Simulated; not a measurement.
The system is MnAu.

```
Au Mn
1.0
     3.18872    0.00000    0.00000
     0.00000    3.18872    0.00000
     0.00000    0.00000    3.30986
Au Mn
1 1
Direct
  0.00000 0.00000 0.00000
  0.50000 0.50000 0.50000
```

The cell comes from a database or a generator and needn't be the stable form of this composition.

Base run:

```yaml
Program: an electronic-structure code
Functional: PBE
Potentials_or_basis: all-electron LAPW, scalar-relativistic
Cutoff: 248 eV (chosen from the basis error)
Basis_error_allowed: 0.001 eV/atom
k_mesh: 8 × 8 × 8
Occupations: fermi-dirac, width 0.05 eV
Spin: collinear spin, ferromagnetic start
Starting_moments: "[0.0, 4.0] μB"
```

Its results: pressure -1.5 GPa; net moment 4.11 μB per cell; site moments Au +0.06; Mn +4.00 μB.

Question: The run is repeated on the same cell with these changes: functional from PBE to LDA. What comes out?

Answer: Pressure -13.2 GPa; net moment 4.02 μB per cell; site moments Au +0.07; Mn +3.89 μB.

LDA binds more tightly than PBE, so the same cell stands under less pressure.

Wall times with 2 atoms in the input: LDA band structure, 41 s; PBE band structure, 42 s. They ran on 2 threads of Arm Neoverse V1. This isn't a like-for-like benchmark. The hosts were shared, and the program was a development build.
